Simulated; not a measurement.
# How much do the gradients of Cs2SnI6 depend on the method?

Cell: a structure deposited in the COD, ions relaxed with PBE at fixed cell.

Space group Fm-3m (No. 225); a = 11.6300 Å.

| site | Wyckoff | site symmetry | x | y | z |
| --- | --- | --- | --- | --- | --- |
| Cs | 8c | -43m | 0.2500 | 0.2500 | 0.2500 |
| Sn | 4a | m-3m | 0.0000 | 0.0000 | 0.0000 |
| I | 24e | 4m.m | 0.2488 | 0.5000 | 0.5000 |

One atom of each set is listed; the run and its k-mesh use a cell of 9 atoms with edges of 8.22, 8.22, 8.22 Å.

First run. Method: Kohn–Sham DFT, PBE, plane waves and PAW, scalar-relativistic, 420 eV cutoff, Γ-centred 5×5×5 k-points, Fermi–Dirac smearing 0.02 eV.

| site | V_zz (10²¹ V/m²) | η |
| --- | --- | --- |
| I | 57.4 | 0.00 |

Second run. The same atoms and settings, except that the functional is LDA.

(1) Given the first result, estimate the second.

Results:

(1) 

| site | V_zz | η | change of V_zz |
| --- | --- | --- | --- |
| I | 57.5 | 0.00 | +0.10 |

The largest change of V_zz is on I, from 57.4 to 57.5. Sites without a gradient aren't listed.

With no gap above 0.1 eV, as in a metal, the gradients can converge slowly in k. Without spin–orbit coupling the gradients at and beside I can be off by some per cent, at some sites by more. Semilocal functionals make gaps too small and can close them, so the real compound need not be a metal.

Of two timed runs behind this (inputs of 9 atoms), the shorter needed 4.7 s of wall time and the longer 8.1 s, on 4 threads of Intel Xeon 6975P-C (Granite Rapids). Launch command: `dft run input.yaml --threads 4 --pin off --max-ram 10240MiB --backend cpu --events-out ev --progress --plain --runs-dir out`. The hosts were shared, so the times are rough. The program was a development build.
